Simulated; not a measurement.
Crystal: SiO2.

```
Si O
1.0
     4.91656    0.00000    0.00000
    -2.45828    4.25786    0.00000
     0.00000    0.00000    5.43163
Si O
3 6
Direct
  0.46880 0.00000 0.66667
  0.53120 0.53120 0.00000
  0.00000 0.46880 0.33333
  0.73144 0.14454 0.45218
  0.85546 0.58690 0.11885
  0.41310 0.26856 0.78551
  0.26856 0.41310 0.21449
  0.58690 0.85546 0.88115
  0.14454 0.73144 0.54782
```

The cell comes from a database or a generator and needn't be the stable form of this composition.

Base run:

```yaml
Program: an electronic-structure code
Functional: LDA
Potentials_or_basis: built-in PAW
Cutoff: "420 eV (not typed: the program's choice for these potentials)"
k_mesh: 6 × 6 × 5
Occupations: fermi-dirac, width 0.05 eV
Spin: no spin polarisation
```

Its results: band gap on the k mesh 5.71 eV, indirect (least direct gap 6.02 eV); pressure -1.9 GPa; largest force 0.057 eV/Å.

Question: The run is repeated on the same cell with these changes: functional from LDA to PBE; k mesh from 6 × 6 × 5 to 3 × 3 × 2. What comes out?

Answer: Band gap on the k mesh 5.95 eV, indirect (least direct gap 6.25 eV); pressure 5.6 GPa; largest force 0.284 eV/Å.

Several settings changed at once, so the effect can't be laid on one alone.

Caveats: some runs use coarse meshes; the PAW data sets come from PBE, with cores solved anew for the run's functional, which leaves a small shift of forces and pressure (some runs); odd divisions of the mesh miss points on the zone boundary, where band edges often lie, so the gap on the mesh can be too wide (some runs).

Wall time of the runs with 9 atoms in the input: PBE single point, 0.75 s; LDA band structure, 18 s. They ran on 4 threads of Arm Neoverse V1. Launch command: `dft run input.yaml --threads 4 --pin off --max-ram 11264MiB --backend cpu --events-out ev --progress --plain --runs-dir out`. Each time covers all that its run computed. The hosts were shared, and the program was a development build.
